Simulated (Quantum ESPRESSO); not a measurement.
Set up this calculation in Quantum ESPRESSO 7.5, as the native input.

```
Task                       : projected density of states
Functional                 : PBE
Potentials or basis        : SPMS 1.0 PBE
Cutoff                     : 952 eV
Density cutoff             : 3810 eV
k mesh                     : 10 × 10 × 1
Occupations                : cold, width 0.1 eV
Spin                       : no spin polarisation
Boundary across the vacuum : dipole
Dos occupations            : tetrahedra_opt
Tefield                    : yes
Dipfield                   : yes
Emaxpos                    : 0.9812
Eopreg                     : 0.0377
Eamp                       : 0
Mixing mode                : local-TF
Mixing beta                : 0.3
Most SCF iterations        : 150
SCF threshold              : 6e-09 Ry
```

NbW, a slab with vacuum:

```
W Nb
1.0
     2.79024    0.00000    0.00000
    -0.91508    2.63592    0.00000
     0.00000    0.00000   26.49624
W Nb
3 3
Cartesian
  0.9376 1.3180 7.5000
  0.9376 1.3180 12.0985
  0.9376 1.3180 16.6970
  0.0000 0.0000 9.7992
  0.0000 0.0000 14.3977
  0.0000 0.0000 18.9962
```

The input as run:

pw.in

```
&CONTROL
  calculation = 'scf'
  prefix = 'pwscf'
  outdir = './tmp'
  pseudo_dir = './pseudo'
  tprnfor = .true.
  disk_io = 'low'
  tefield = .true.
  dipfield = .true.
/
&SYSTEM
  ibrav = 0
  celldm(1) = 8
  nat = 6
  ntyp = 2
  ecutwfc = 70
  nbnd = 53
  occupations = 'smearing'
  smearing = 'mv'
  degauss = 0.00734986
  edir = 3
  emaxpos = 0.9812
  eopreg = 0.0377
  eamp = 0
/
&ELECTRONS
  conv_thr = 6d-09
  electron_maxstep = 150
  mixing_beta = 0.3
  mixing_mode = 'local-TF'
/
ATOMIC_SPECIES
W    183.8400 74_W_14_2.3_2.5_pbe_n_v1.0.upf
Nb    92.9064 41_Nb_13_1.5_1.7_pbe_n_v1.0.upf
CELL_PARAMETERS alat
  0.6590994064828   0.0000000000000   0.0000000000000
 -0.2161568369647   0.6226461671442   0.0000000000000
  0.0000000000000   0.0000000000000   6.2588288274655
ATOMIC_POSITIONS crystal
W      0.5000000000    0.5000000000    0.2830590659
Nb     0.0000000000    0.0000000000    0.3698354396
W      0.5000000000    0.5000000000    0.4566118132
Nb     0.0000000000    0.0000000000    0.5433881868
W      0.5000000000    0.5000000000    0.6301645604
Nb     0.0000000000    0.0000000000    0.7169409341
K_POINTS automatic
10 10 1 0 0 0
```

nscf.in

```
&CONTROL
  calculation = 'nscf'
  prefix = 'pwscf'
  outdir = './tmp'
  pseudo_dir = './pseudo'
  disk_io = 'low'
  tefield = .true.
  dipfield = .true.
/
&SYSTEM
  ibrav = 0
  celldm(1) = 8
  nat = 6
  ntyp = 2
  ecutwfc = 70
  nbnd = 53
  occupations = 'tetrahedra_opt'
  edir = 3
  emaxpos = 0.9812
  eopreg = 0.0377
  eamp = 0
/
&ELECTRONS
  conv_thr = 1d-08
  electron_maxstep = 150
  mixing_beta = 0.3
  mixing_mode = 'local-TF'
  startingwfc = 'random'
/
ATOMIC_SPECIES
W    183.8400 74_W_14_2.3_2.5_pbe_n_v1.0.upf
Nb    92.9064 41_Nb_13_1.5_1.7_pbe_n_v1.0.upf
CELL_PARAMETERS alat
  0.6590994064828   0.0000000000000   0.0000000000000
 -0.2161568369647   0.6226461671442   0.0000000000000
  0.0000000000000   0.0000000000000   6.2588288274655
ATOMIC_POSITIONS crystal
W      0.5000000000    0.5000000000    0.2830590659
Nb     0.0000000000    0.0000000000    0.3698354396
W      0.5000000000    0.5000000000    0.4566118132
Nb     0.0000000000    0.0000000000    0.5433881868
W      0.5000000000    0.5000000000    0.6301645604
Nb     0.0000000000    0.0000000000    0.7169409341
K_POINTS automatic
15 15 2 0 0 0
```

projwfc.in

```
&PROJWFC
  prefix = 'pwscf'
  outdir = './tmp'
  filpdos = 'p'
  Emin = -7
  Emax = 18
  DeltaE = 0.05
/
```

Potentials or basis: SPMS 1.0 PBE.

The run is started by

```console
$ OMP_NUM_THREADS=1 mpirun -n 2 pw.x -nk 2 -in pw.in > pw.out
$ OMP_NUM_THREADS=1 mpirun -n 2 pw.x -nk 2 -in nscf.in > nscf.out
$ OMP_NUM_THREADS=1 mpirun -n 1 projwfc.x -in projwfc.in > projwfc.out
```

Results of the run:

```json
{"Largest force": "0.487 eV/Å", "Band gap on the k mesh": "none (metal or under the smearing width)", "Dipole across the slab": "0.07 D"}
```

It took 53 min on 2 MPI ranks on Arm Neoverse V2, on a shared host, peak memory 2.6 GiB a rank.
